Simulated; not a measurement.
# P2S3 with boron replacing P: field gradients at two levels of theory

Cell: a supercell of P2S3 (space group P2_1/m) built from a Materials Project structure (computed, not necessarily an observed phase), with the ions relaxed around the defect (PBE).

```
B P S
1.0
    -0.10987   10.80100    7.05515
     6.66498    0.00000    7.05515
     6.77485   10.80100    0.00000
B P S
1 15 24
Direct
  0.13870 0.68444 0.99733
  0.54406 0.18989 0.56762
  0.31069 0.95849 0.29509
  0.81075 0.44878 0.79735
  0.44496 0.81837 0.43506
  0.94331 0.30239 0.93914
  0.17980 0.56223 0.19726
  0.67836 0.05935 0.70718
  0.95815 0.53634 0.27747
  0.47401 0.01826 0.77530
  0.52232 0.98630 0.22329
  0.01700 0.48134 0.73358
  0.26928 0.35563 0.97758
  0.77687 0.85339 0.47888
  0.23113 0.16421 0.51381
  0.71543 0.64012 0.03403
  0.17781 0.56589 0.34994
  0.69117 0.05846 0.85032
  0.07792 0.14028 0.95993
  0.58194 0.65981 0.45436
  0.29061 0.95856 0.15838
  0.79797 0.45654 0.65276
  0.40177 0.34052 0.55120
  0.93454 0.72291 0.13428
  0.24863 0.56822 0.85086
  0.70844 0.05950 0.38668
  0.13643 0.11715 0.44912
  0.62808 0.59712 0.95969
  0.29171 0.95513 0.61067
  0.78099 0.42888 0.12281
  0.34758 0.38176 0.06684
  0.86269 0.90828 0.54910
  0.22951 0.75143 0.03157
  0.65556 0.27750 0.59069
  0.32354 0.74099 0.41807
  0.83190 0.22622 0.90931
  0.04122 0.34364 0.18120
  0.55987 0.81717 0.69473
  0.45178 0.18721 0.29695
  0.93351 0.67730 0.82054
```

Atom numbers follow the list; atoms alike are taken as one site, whose name carries the number of the first.

First run. The numbers come from a DFT calculation (PBE, plane waves and PAW, scalar-relativistic, 420 eV cutoff, Γ-centred 2×2×2 k-points, Fermi–Dirac smearing 0.01 eV).

```
site  atom  V_zz (10²¹ V/m²)     η
   B     1              2.87  0.19
  P4     4             -5.40  0.48
  P7     7             -4.67  0.59
  P9     9             -9.38  0.42
 P11    11             -9.62  0.00
 P12    12             -9.51  0.01
 P13    13            -11.21  0.19
 P14    14            -11.39  0.03
 P15    15            -11.36  0.06
 P16    16            -11.51  0.07
 S24    24             -20.4  0.74
 S25    25             -20.3  0.83
 S37    37            -19.90  0.62
 S39    39            -19.30  0.77
```

Second run. The same atoms and settings, except that the functional is r2SCAN and the cutoff is 500 eV.

Q: What does the second run give?

A: 

```json
{"site": "B", "atom": "1", "V_zz": "3.04", "η": "0.18", "change of V_zz": "+0.17"}
{"site": "P4", "atom": "4", "V_zz": "-5.74", "η": "0.43", "change of V_zz": "-0.34"}
{"site": "P7", "atom": "7", "V_zz": "-4.98", "η": "0.55", "change of V_zz": "-0.31"}
{"site": "P9", "atom": "9", "V_zz": "-9.97", "η": "0.40", "change of V_zz": "-0.59"}
{"site": "P11", "atom": "11", "V_zz": "-10.07", "η": "0.01", "change of V_zz": "-0.45"}
{"site": "P12", "atom": "12", "V_zz": "-9.99", "η": "0.01", "change of V_zz": "-0.48"}
{"site": "P13", "atom": "13", "V_zz": "-11.82", "η": "0.18", "change of V_zz": "-0.61"}
{"site": "P14", "atom": "14", "V_zz": "-11.96", "η": "0.03", "change of V_zz": "-0.57"}
{"site": "P15", "atom": "15", "V_zz": "-11.93", "η": "0.06", "change of V_zz": "-0.57"}
{"site": "P16", "atom": "16", "V_zz": "-12.07", "η": "0.06", "change of V_zz": "-0.56"}
{"site": "S24", "atom": "24", "V_zz": "-20.6", "η": "0.73", "change of V_zz": "-0.12"}
{"site": "S25", "atom": "25", "V_zz": "-20.2", "η": "0.82", "change of V_zz": "+0.06"}
{"site": "S37", "atom": "37", "V_zz": "-20.2", "η": "0.64", "change of V_zz": "-0.34"}
{"site": "S39", "atom": "39", "V_zz": "-19.64", "η": "0.78", "change of V_zz": "-0.34"}
```

The largest change of V_zz is on P13, from -11.21 to -11.82. In per cent, |V_zz| changes by +6 on B, +5 to +7 on P, 0 to +2 on S (all sites that start above 0.5). The table leaves out 26 of the 40 sites, with |V_zz| up to 21.54; their tensors move by 0.48 at most along any direction. The statements above cover all sites.

The defect repeats with the cell of 40 atoms, so it feels its images: sites between two images don't show the values beside a lone defect, and zeros or small values of η there can come from the images' arrangement. P and S carry a gradient in the pure host already, so the values there aren't the defect's effect alone.

Of two timed runs behind this (inputs of 40 atoms), the shorter needed 1.7 min of wall time and the longer 6.3 min, on 4 threads of Arm Neoverse V1. Launch command: `dft run input.yaml --threads 4 --pin off --max-ram 8192MiB --backend cpu --events-out ev --progress --plain --runs-dir out`. The machines were shared with other jobs. The program was a development build.
